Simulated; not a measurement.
Calculated with an electronic-structure code: Nb$_{3}$In, settings compared

Launch command:

```bash
dft run input.yaml --threads 1 --pin off --max-ram 2560MiB --backend cpu --events-out ev --progress --plain --runs-dir out
```

Input:

```yaml
crystal:
  lattice:
    - [5.316387, 0.0, 0.0]
    - [0.0, 5.316387, 0.0]
    - [0.0, 0.0, 5.316387]
  atoms:
    - { symbol: Nb, position: [0.25, 0.0, 0.5] }
    - { symbol: Nb, position: [0.5, 0.75, 0.0] }
    - { symbol: Nb, position: [0.75, 0.0, 0.5] }
    - { symbol: Nb, position: [0.5, 0.25, 0.0] }
    - { symbol: Nb, position: [0.0, 0.5, 0.75] }
    - { symbol: Nb, position: [0.0, 0.5, 0.25] }
    - { symbol: In, position: [0.0, 0.0, 0.0] }
    - { symbol: In, position: [0.5, 0.5, 0.5] }
  symmetry: { tolerance: 0.0003 }
kpoints:
  mp_grid: { grid: [4, 4, 4], shift: [0, 0, 0] }
magnetization:
  spin_polarized: false
scf:
  occupations: { method: fermi_dirac, width: 0.0295 }
hamiltonian:
  pseudopotentials: { kind: paw }
  xc: r2scan
basis:
  ecutwfc: 500
output:
  forces: true
  stress: true
  eigenvalues: true
  write_density: true
  write_potential: true
  elf: true
  volumetric_format: npy
```

Origin of the cell: a database entry, scaled a little.

Output of this run (shortened):

```
Pseudopotentials: kind: paw
Pseudopotential: Nb, paw, valence charge 13, recommended cutoff 500 eV (meta_gga), Nb.paw
Pseudopotential: In, paw, valence charge 13, recommended cutoff 500 eV (meta_gga), In.paw
Functional definition: r2SCAN
  exchange = r2scan_x(k0 = k0, k1 = k1, a1 = a1)
  correlation = r2scan_c
Crystal: 8 atoms, lattice volume = 150.262 Å³
Basis set: ecut = 500 eV, 3791 PW (Γ), exchange–correlation on 160×160×160 points (64 copies of the dense FFT grid, shifted against one another)
Bands: 63, of which v1, the nominal top of the filled ones, is band 52 counted from 1 (51 counted from 0)
Symmetry: 48 space group operations
Space group: Pm-3n (ITA 223), of the structure as read, at distance tolerance 1.6e-3 Å
[… 7 lines left out …]
Initial density: superposition of atomic densities (neutral atoms: chi_scale 0, normalization atom), corrected by the library's trained network
Functional: x = r2scan, c = r2scan; τ floored in thin density (d = 2e-4 eV/Å³)
SCF iter   1: F=—  HF=-38605.873844 eV  Δρ=1.17e-2  dr2=2.39e-1  dr2_τ=9.07e-2  defer=4
SCF iter   2: F=—  HF=-38605.858945 eV  Δρ=6.31e-3  dr2=6.92e-2  dr2_τ=2.42e-3  defer=31
SCF iter   3: F=—  HF=-38605.846768 eV  Δρ=1.09e-3  dr2=1.49e-3  dr2_τ=1.05e-4  defer=31
SCF iter   4: F=—  HF=-38605.847270 eV  Δρ=2.51e-4  dr2=8.00e-5  dr2_τ=7.49e-6  defer=31
SCF iter   5: F=—  HF=-38605.847301 eV  Δρ=4.75e-5  dr2=2.73e-6  dr2_τ=1.24e-7  defer=31
SCF iter   6: F=—  HF=-38605.847302 eV  Δρ=1.15e-5  dr2=1.37e-7  dr2_τ=7.76e-9  defer=31
SCF iter   7: F=-38605.847302 eV  HF=-38605.847302 eV  Δρ=2.64e-6  dr2=8.35e-9  dr2_τ=9.92e-10
SCF 1 converged in 7 iterations: F = -38605.847302 eV  dr2 = 8.35e-9
SCF converged after 7 iterations
Free energy (F): -38605.847302 eV
Harris-Foulkes:  -38605.847302 eV  (|F-HF|=2.57e-9)
Internal energy: -38605.818072 eV  (E = F + TS)
E sigma→0 (E₀):  -38605.832687 eV
Entropy (-TS):   -0.029230 eV (-3.654 meV/atom)
Fermi energy:    16.456130 eV
--- Per-component energies (eV) ---
  E_band       = -481.235214
  E_kinetic    = 2847.273847
  E_local      = -6068.293743  (includes V_loc(G=0)·N_el)
  E_nonlocal   = 1450.175281
  E_hartree    = 2046.391909
  E_xc         = -1420.632809
  E_vxc        = -1634.562324  (∫ρ·V_xc dr)
  E_paw        = -26908.784524  (= ΣΔE_a)
  E_vpaw       = -1272.711352  (= ΣTr[D̂ρ^β])
  E_aug_tail   = 0.000044  (compensation charges beyond the density's cutoff)
  E_vtau       = 104.099686  (kinetic-family band-sum trace: ∫τ·v_τ [+ j·A + Jᵃ·Aᵃ] dr)
  E_ewald      = -10552.724584
  E_core_change = 0.776507  (= ΣΔE_core)
  E_smearing   = -0.029230  (= −TS)
  Σ components = -38605.847302   (vs F -38605.847302, Δ=0.00e0)
--- Forces (eV/Å), atoms counted from 1 ---
  atom   1  Nb    -0.000000     0.000000    -0.000000
[… 2 lines left out …]
  atom   4  Nb     0.000000    -0.000000    -0.000000
  atom   5  Nb     0.000000    -0.000000     0.000000
  atom   6  Nb     0.000000    -0.000000     0.000000
  atom   7  In     0.000000    -0.000000     0.000000
  atom   8  In     0.000000    -0.000000    -0.000000
  max |Σ_I F_I| component: 1.76e-17 eV/Å
--- Stress (GPa, compression-positive) ---
       -0.975321       0.000000       0.000000
        0.000000      -0.975321       0.000000
        0.000000       0.000000      -0.975321
  P = ⅓ Tr σ = -0.9753 GPa (-9.753 kbar)
```

The same input was run again with these changes:

1. `hamiltonian.hubbard` default → { sites: [{ species: Nb, l: d, u_eff: 2.0 }], double_counting: fll }
2. `hamiltonian.hubbard` default → { sites: [{ species: Nb, l: d, u_eff: 6.0 }], double_counting: amf }; `hamiltonian.pseudopotentials` { kind: paw } → { kind: nc, accuracy: standard }; `scf.mixing.preconditioner` default → none
3. `crystal.symmetry` { tolerance: 0.0003 } → { detect: false }
4. `hamiltonian.hubbard` default → { sites: [{ species: Nb, l: d, u_eff: 40.0 }] }; `scf.max_iter` default → 80

```json
{"run": "base", "end": "converged", "SCF iterations": "7", "P (GPa)": "-0.98", "max force component (eV/Å)": "0.000", "moment (μB)": "–", "ΔE(σ→0) (meV/atom)": "0"}
{"run": "1", "end": "converged", "SCF iterations": "9", "P (GPa)": "0.33", "max force component (eV/Å)": "0.000", "moment (μB)": "–", "ΔE(σ→0) (meV/atom)": "–"}
{"run": "2", "end": "converged", "SCF iterations": "12", "P (GPa)": "0.24", "max force component (eV/Å)": "0.000", "moment (μB)": "–", "ΔE(σ→0) (meV/atom)": "–"}
{"run": "3", "end": "converged", "SCF iterations": "9", "P (GPa)": "-0.98", "max force component (eV/Å)": "0.000", "moment (μB)": "–", "ΔE(σ→0) (meV/atom)": "0.00"}
{"run": "4", "end": "converged", "SCF iterations": "16", "P (GPa)": "200.68", "max force component (eV/Å)": "0.000", "moment (μB)": "–", "ΔE(σ→0) (meV/atom)": "–"}
```

Energies are compared only where functional, datasets, charge and starting cell are the same.

Not properties of the system: run 4 (an enormous U).

Caveats of the base run: no moments, though an odd count or open d shells may carry them.

Run 2: the cutoff lies below the datasets' advice; the norm-conserving files were made for PBE, not for this functional.

Time of the base run: 18 s on 1 thread of Arm Neoverse V1, with other jobs on the host, peak memory 0.69 GiB, from the program's own first density.
